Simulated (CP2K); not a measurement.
Runs of CP2K 2026.2 on YN. Symmetry: F-43m, No. 216, cubic system. Conventional cell: a = 5.296 Å, b = 5.296 Å, c = 5.296 Å, α = 90.00°, β = 90.00°, γ = 90.00°. Y (site symmetry -43m) is surrounded by 4 N at 2.29 Å. Around N (site symmetry -43m) lie 4 Y at 2.29 Å. The cell comes from a database or a generator and needn't be the stable form of this composition.

```csv
level,potentials or basis,smearing,EPS_DEFAULT,NGRIDS,points a segment of the path (NPOINTS),bands added on the path,CUTOFF of the grids,gap on the mesh (eV),pressure (GPa)
PBEsol,"POTENTIAL_UZH Y GTH-PBE-q11, N GTH-PBE-q5; TZVP-MOLOPT-PBE-GTH basis",fermi-dirac 0.01 eV,1.0E-10,5,10,2,450 Ry,(c),-3.6
r2SCAN,"POTENTIAL_UZH Y GTH-SCAN-q11, N GTH-SCAN-q5; TZVP-MOLOPT-SCAN-GTH basis",fermi-dirac 0.1 eV,1.0E-9,5,6,6,675 Ry,(a),-1.5
LDA,"GTH_POTENTIALS Y GTH-PADE-q11, N GTH-PADE-q5; TZVP-MOLOPT-PBE-GTH basis",fermi-dirac 0.01 eV,1.0E-10,4,10,2,450 Ry,2.04,(b)
PBE,"POTENTIAL_UZH Y GTH-PBE-q11, N GTH-PBE-q5; TZVP-MOLOPT-PBE-GTH basis",fermi-dirac 0.1 eV,1.0E-10,4,10,2,450 Ry,2.12,-0.7
```

Alike in all rows: task band structure; no spin polarisation; cell as given; k mesh 9 × 9 × 9.

Task: Estimate the missing entries.

Result: (a) 2.60; (b) -7.4; (c) 1.99.

Caveats: the basis of atomic orbitals isn't converged, which shifts pressures, moduli and gaps; the potentials were made for another functional, which shifts forces and pressure (some runs).

A k mesh can miss the band edges, and the runs leave out spin-orbit coupling on Y.

Wall-clock times with 2 atoms in the input: PBEsol band structure, 86 s; LDA band structure, 92 s; PBE band structure, 98 s; r2SCAN band structure, 3.9 min. They ran on one thread of Intel Xeon Platinum 8488C (Sapphire Rapids). Launch command: `OMP_NUM_THREADS=1 cp2k.psmp -i yn_bands.inp -o yn_bands.out`. This isn't a like-for-like benchmark. The hosts were shared with other jobs, which can slow a run.
